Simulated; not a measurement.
Geometry optimisation: input, command and trajectory.

```yaml
crystal:
  lattice:
    - [4.25, -1.584, 0.0]
    - [4.25, 1.584, 0.0]
    - [-3.66134, 0.0, 6.50659]
  atoms:
    - { symbol: P, position: [0.138, 0.138, 0.0241] }
    - { symbol: P, position: [0.862, 0.862, 0.9759] }
    - { symbol: P, position: [0.5988, 0.5988, 0.3968] }
    - { symbol: P, position: [0.4012, 0.4012, 0.6032] }
    - { symbol: W, position: [0.8418, 0.8418, 0.2935] }
    - { symbol: W, position: [0.1582, 0.1582, 0.7065] }
basis:
  ecutwfc: 420
kpoints:
  mp_grid: { grid: [12, 12, 6] }
hamiltonian:
  xc: pbesol
scf:
  occupations: { method: gaussian, width: 0.1 }
output:
  forces: true
  stress: true
  eigenvalues: true
relax:
  adjacent_minimum: "off"
  f_tol: 0.01
  max_steps: 40
```

```bash
dft run input.yaml --threads 1 --pin off --max-ram 2560MiB --backend cpu --events-out ev --progress --plain --runs-dir out
```

Theory: DFT PBEsol, scalar-relativistic, plane waves, PAW.

Of 4 frames 4 are shown, positions in Å and forces in eV/Å; the SCF threshold varies from step to step.

```xyz
6
Lattice="4.2500 -1.5840 0.0000 4.2500 1.5840 0.0000 -3.6613 0.0000 6.5066" Properties=species:S:1:pos:R:3:forces:R:3 pbc="T T T" step=1 free_energy_over_end_meV_per_atom=0.54
P     1.0848    0.0000    0.1568    0.0944    0.0000    0.0498
P     3.7539    0.0000    6.3498   -0.0944    0.0000   -0.0498
P     3.6370    0.0000    2.5818    0.0537    0.0000    0.1375
P     1.2017    0.0000    3.9248   -0.0537    0.0000   -0.1375
W     6.0807    0.0000    1.9097   -0.0026    0.0000    0.0374
W    -1.2420    0.0000    4.5969    0.0026    0.0000   -0.0374
6
Lattice="4.2500 -1.5840 0.0000 4.2500 1.5840 0.0000 -3.6613 0.0000 6.5066" Properties=species:S:1:pos:R:3:forces:R:3 pbc="T T T" step=2 free_energy_over_end_meV_per_atom=0.05
P     1.0867    0.0000    0.1617    0.0327    0.0000    0.0019
P     3.7520    0.0000    6.3449   -0.0327    0.0000   -0.0019
P     3.6438    0.0000    2.5966    0.0211    0.0000    0.0213
P     1.1948    0.0000    3.9100   -0.0211    0.0000   -0.0213
W     6.0877    0.0000    1.9125   -0.0556    0.0000   -0.0324
W    -1.2491    0.0000    4.5941    0.0556    0.0000    0.0324
6
Lattice="4.2500 -1.5840 0.0000 4.2500 1.5840 0.0000 -3.6613 0.0000 6.5066" Properties=species:S:1:pos:R:3:forces:R:3 pbc="T T T" step=3 free_energy_over_end_meV_per_atom=0.00
P     1.0874    0.0000    0.1608   -0.0012    0.0000   -0.0046
P     3.7512    0.0000    6.3457    0.0012    0.0000    0.0046
P     3.6433    0.0000    2.5996    0.0056    0.0000   -0.0066
P     1.1953    0.0000    3.9070   -0.0056    0.0000    0.0066
W     6.0842    0.0000    1.9109    0.0036    0.0000    0.0217
W    -1.2455    0.0000    4.5957   -0.0036    0.0000   -0.0217
6
Lattice="4.2500 -1.5840 0.0000 4.2500 1.5840 0.0000 -3.6613 0.0000 6.5066" Properties=species:S:1:pos:R:3:forces:R:3 pbc="T T T" step=4 free_energy_over_end_meV_per_atom=0.00
P     1.0875    0.0000    0.1607    0.0033    0.0000    0.0011
P     3.7511    0.0000    6.3459   -0.0033    0.0000   -0.0011
P     3.6438    0.0000    2.5989   -0.0015    0.0000   -0.0004
P     1.1949    0.0000    3.9077    0.0015    0.0000    0.0004
W     6.0844    0.0000    1.9117    0.0024    0.0000   -0.0046
W    -1.2457    0.0000    4.5949   -0.0024    0.0000    0.0046
```

Time: 110 s on 1 thread of Arm Neoverse V1, with other jobs on the host, peak memory 0.7 GiB.

Spin–orbit coupling is left out, which can shift energies with elements as heavy as these.